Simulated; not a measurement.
# BaGe: from the listed structure to its properties

An exercise on one series of results from a longer session: the logs are not shown, and one member is left open.

Computed with an electronic-structure code (DFT PBEsol, scalar-relativistic, plane waves, PAW, unless a step's input says otherwise).

## The structure to begin with

The structure is orthorhombic, space group Cmcm (No. 63). Conventional cell: a = 5.057 Å, b = 11.942 Å, c = 4.299 Å, α = 90.00°, β = 90.00°, γ = 90.00°. Around Ba (site symmetry m2m) lie 7 Ge at 3.44 to 3.53 Å. Around Ge (site symmetry m2m) lie 2 Ge at 2.64 Å.

Structure file:

```
CELL_PARAMETERS angstrom
2.52850 -5.97100 0.00000
2.52850 5.97100 0.00000
0.00000 0.00000 4.29900
ATOMIC_POSITIONS crystal
Ba 0.86000 0.14000 0.75000
Ba 0.14000 0.86000 0.25000
Ge 0.56400 0.43600 0.75000
Ge 0.43600 0.56400 0.25000
```

The structure comes from the Crystallography Open Database.

Set-up of the first run:

(A quick probe on a coarse mesh, which set the mesh and smearing, is not shown.)

Input file input.yaml:

```yaml
crystal:
  lattice:
    - [2.5285, -5.971, 0.0]
    - [2.5285, 5.971, 0.0]
    - [0.0, 0.0, 4.299]
  atoms:
    - { symbol: Ba, position: [0.86, 0.14, 0.75] }
    - { symbol: Ba, position: [0.14, 0.86, 0.25] }
    - { symbol: Ge, position: [0.564, 0.436, 0.75] }
    - { symbol: Ge, position: [0.436, 0.564, 0.25] }
basis:
  ecutwfc: 420
kpoints:
  mp_grid: { grid: [10, 10, 10] }
hamiltonian:
  xc: pbesol
scf:
  occupations: { method: gaussian, width: 0.1 }
output:
  forces: true
  stress: true
  eigenvalues: true
relax:
  adjacent_minimum: "off"
  f_tol: 0.005
  max_steps: 80
  cell: { stress_tol: 0.05 }
```

Started as:

```
$ dft run input.yaml --threads 1 --pin off --max-ram 2560MiB --backend cpu --events-out ev --progress --plain --runs-dir out
```

Steps of the session up to this table: Full relaxation; Electronic structure at the relaxed geometry; Volume × 0.97; The cell scaled to 1.03 of its volume; Point at V/V0 = 0.94; Point at V/V0 = 1.06.

One of the session's tables, all rows but one given; the rest of the session is left out.

It belongs to the step «Fit of the equation of state». 

```
volume (Å³/atom)  energy above the lowest point (meV/atom)  pressure (GPa)
          29.686                                      12.6            2.27
          30.634                                         ?               ?
          31.581                                       0.0           -0.02
          32.529                                       3.0           -0.96
          33.476                                      10.8           -1.68
```

Estimate the missing values for volume (Å³/atom) = 30.634.

Worked estimate for «energy above the lowest point (meV/atom)». A straight line through the neighbours (29.686, 12.6) and (31.581, 0.0) gives 12.6 + (0.0 − 12.6) × (30.634 − 29.686) / (31.581 − 29.686) = 6.3; a parabola fitted to 3 rows on both sides gives 3.2.

As computed: energy above the lowest point (meV/atom): 2.9; pressure (GPa): 1.04. In «energy above the lowest point (meV/atom)» the line misses by +3.4 and the parabola by +0.3.

Caveats from the session: The start is a reported cell, which holds thermal expansion that this zero-temperature run lacks.

Wall-clock times with 4 atoms in the input, where recorded: PBEsol single point (2 runs), 3.8 to 93 s each; PBEsol fixed-volume relaxation (4 runs), 60 to 96 s each; PBEsol cell relaxation, 2.1 min. They ran on one thread of Intel Xeon 6975P-C (Granite Rapids). This isn't a like-for-like benchmark. The hosts were shared, and the program was a development build.
